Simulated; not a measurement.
# ZrCu, one cell by several methods

```xyz
4
Lattice="3.2422 0.0000 0.0000 0.0000 4.1382 0.0000 -1.5104 0.0000 5.2985" Properties=species:S:1:pos:R:3 pbc="T T T"
Zr    0.8507    3.1037    1.0262
Zr    0.8812    1.0346    4.2723
Cu   -0.7712    3.1037    3.3788
Cu    2.5030    1.0346    1.9197
```

Atoms are numbered in the order listed.

Structure from Materials Project entry mp-1067210 (possibly hypothetical), not relaxed further.

Methods: DFT, r2SCAN, PAW with the program's default frozen-core files, scalar-relativistic; DFT, r2SCAN, all-electron LAPW, scalar-relativistic.

For PAW: a Γ-centred 13×10×8 k mesh, Fermi–Dirac smearing of 0.03 eV, cutoff 500 eV, no spin polarisation; the PAW files were made with PBE, and the program remakes their frozen cores for this functional. LAPW targets a basis error of 0.5 meV/atom. The runs share mesh, smearing and spin set-up. Plane-wave (PAW) pressures include the program's estimate of the Pulay term.

Stress and pressure are positive in compression.

Levels count from the Fermi level.

PAW results:

| quantity | PAW |
| --- | --- |
| pressure (GPa) | -2.80 |
| stress xx (GPa) | -2.17 |
| stress yy (GPa) | -3.01 |
| stress zz (GPa) | -3.22 |
| stress xz (GPa) | 0.18 |
| force on Zr1, z (eV/Å) | 0.195 |
| force on Cu3, x (eV/Å) | 0.110 |
| highest filled level at E (eV) | -0.367 |
| lowest empty level at E (eV) | 0.228 |
| highest filled level at Γ (eV) | -0.159 |
| lowest empty level at Γ (eV) | 0.747 |

(1) What does full-potential LAPW give for the same quantities?

## Answers

(1) 
```json
{"quantity": "pressure (GPa)", "LAPW": "-2.79"}
{"quantity": "stress xx (GPa)", "LAPW": "-2.17"}
{"quantity": "stress yy (GPa)", "LAPW": "-3.00"}
{"quantity": "stress zz (GPa)", "LAPW": "-3.21"}
{"quantity": "stress xz (GPa)", "LAPW": "0.18"}
{"quantity": "force on Zr1, z (eV/Å)", "LAPW": "0.195"}
{"quantity": "force on Cu3, x (eV/Å)", "LAPW": "0.110"}
{"quantity": "highest filled level at E (eV)", "LAPW": "-0.368"}
{"quantity": "lowest empty level at E (eV)", "LAPW": "0.228"}
{"quantity": "highest filled level at Γ (eV)", "LAPW": "-0.159"}
{"quantity": "lowest empty level at Γ (eV)", "LAPW": "0.747"}
```

Time and hardware: of two timed runs behind this (inputs of 4 atoms), the shorter needed 3.8 min of wall time and the longer 12 min, on one thread (processor not recorded). Launch command: `dft run input.yaml --threads 1 --pin off --max-ram 4096MiB --backend cpu --events-out ev --progress --plain --runs-dir out`. The program was a development build.
